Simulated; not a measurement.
## C, one cell by several methods

```
CELL_PARAMETERS angstrom
2.50330 0.00000 0.00000
-1.25165 2.16792 0.00000
0.00000 0.00000 4.16897
ATOMIC_POSITIONS crystal
C 0.33333 0.66667 0.06281
C 0.66667 0.33333 0.56281
C 0.66667 0.33333 0.93719
C 0.33333 0.66667 0.43719
```

Atom numbers follow the list: C1, C2, C3, C4.

Structure from Materials Project entry mp-47 (possibly hypothetical), not relaxed further.

Levels of theory: DFT, PBE, PAW with the program's default frozen-core files, scalar-relativistic; DFT, PBE, all-electron PAW with datasets made for the crystal, scalar-relativistic; DFT, PBE, all-electron LAPW, scalar-relativistic.

For PAW: a Γ-centred 12×12×7 k mesh, Fermi–Dirac smearing of 0.01 eV, cutoff 420 eV, no spin polarisation. The crystal-made all-electron datasets (AE datasets) take a cutoff of 540 eV at this cell. LAPW targets a basis error of 1 meV/atom. The runs share mesh, smearing and spin set-up. Plane-wave (PAW) pressures include the program's estimate of the Pulay term.

Stress and pressure are positive in compression.

Levels count from the top of the valence band.

```tsv
quantity	PAW	AE datasets	LAPW
pressure (GPa)	4.10	4.07	4.07
stress xx (GPa)	4.31	4.30	4.30
stress zz (GPa)	3.68	3.62	3.62
force on C1, z (eV/Å)	-0.011	-0.012	-0.012
band gap (eV)	3.310	3.307	3.306
highest filled level at K (eV)	-7.045	-7.039	-7.039
lowest empty level at K (eV)	3.310	3.307	3.306
highest filled level at M (eV)	-3.154	-3.146	-3.146
lowest empty level at M (eV)	4.509	4.510	4.509
highest filled level at L (eV)	-4.844	-4.836	-4.836
lowest empty level at L (eV)	5.912	5.915	5.915
field gradient Vzz at C1 (10²¹ V/m²)	0.31	0.31	–
```

PAW's pressure differs from the LAPW value by +0.02 GPa. Datasets made for the crystal and LAPW share parts of one code, so their agreement isn't an independent check.

Run times: 3 timed runs behind this (inputs of 4 atoms) took 10 to 30 s of wall time each, on one thread (processor not recorded). The program was a development build.
